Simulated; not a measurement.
# Sensitivity of the gradients in WO₃ to the input

Cell: a refined structure from the COD, taken as it stands.

Space group P6/mmm (No. 191); a = 7.2980, c = 3.8990 Å, γ = 120.00°.

| site | Wyckoff | site symmetry | x | y | z |
| --- | --- | --- | --- | --- | --- |
| W | 3f | mmm | 0.5000 | 0.0000 | 0.0000 |
| O4 | 3g | mmm | 0.5000 | 0.0000 | 0.5000 |
| O7 | 6l | mm2 | 0.2120 | 0.4240 | 0.0000 |

One atom of each set is listed.

Reference run. Method: Kohn–Sham DFT, PBE, plane waves and PAW, scalar-relativistic, 420 eV cutoff, Γ-centred 5×5×8 k-points, Fermi–Dirac smearing 0.02 eV.

(1) The input is changed as follows: `kpoints.mp_grid.grid`: [5, 5, 8] → [8, 8, 12]. What happens to V_zz (10²¹ V/m²) and η?

Results:

(1) 

```csv
site,V_zz reference,η reference,V_zz changed,η changed
W,19.37,0.56,19.38,0.56
O4,4.43,0.01,4.43,0.01
O7,1.99,0.13,1.99,0.13
```

No V_zz moves by more than 0.01. SCF iterations: 8 and 7.

On the reference run: At this cell the PBE pressure is 3 GPa (principal stresses up to 9 GPa in size), so it isn't the equilibrium cell of PBE. Without spin–orbit coupling the gradients at and beside W can be off by some per cent, at some sites by more.

Run times: of two timed runs behind this (inputs of 12 atoms), the shorter took 5.6 s of wall time and the longer 12 s, on 4 threads of Arm Neoverse V2. Launch command: `dft run input.yaml --threads 4 --pin off --max-ram 8192MiB --backend cpu --events-out ev --progress --plain --runs-dir out`. The hosts were shared, so the times are rough. The program was a development build.
